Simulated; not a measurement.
EuGe2:

```
Eu Ge
1.0
     4.35825    0.00000    0.00000
    -2.17913    3.77436    0.00000
     0.00000    0.00000    4.29063
Eu Ge
1 2
Direct
  0.00000 0.00000 0.00000
  0.33333 0.66667 0.48427
  0.66667 0.33333 0.51573
```

The cell comes from a database or a generator and needn't be the stable form of this composition.

Base run:

| Item | Value |
| --- | --- |
| Program | unnamed code |
| Functional | PBE |
| Potentials or basis | built-in PAW |
| Cutoff | 420 eV (not typed: the program's choice for these potentials) |
| k mesh | 7 × 7 × 6 |
| Occupations | fermi-dirac, width 0.05 eV |
| Spin | no spin polarisation |

Its results: band gap on the k mesh none (metal or under the smearing width); pressure -2.8 GPa; largest force 0.082 eV/Å.

**Question.** The run is repeated on the same cell with these changes: spin from no spin polarisation to collinear spin, random start. What comes out?

**Answer.** Band gap on the k mesh none (metal or under the smearing width); pressure 0.7 GPa; net moment -6.92 μB per cell; site moments Eu -6.73; Ge +0.01 μB; largest force 0.003 eV/Å.

Caveats: without U or exact exchange the f levels are misplaced, which can close gaps and shift moments and volumes; spin-orbit coupling is left out, which moves the levels of the heavy elements (some runs).

Cost: of two timed runs behind this (PBE single point; inputs of 3 atoms), the shorter took 6 s of wall time and the longer 10 s, on 2 threads of Arm Neoverse V2. Launch command: `dft run input.yaml --threads 2 --pin off --max-ram 5632MiB --backend cpu --events-out ev --progress --plain --runs-dir out`. The hosts were shared, and the program was a development build.
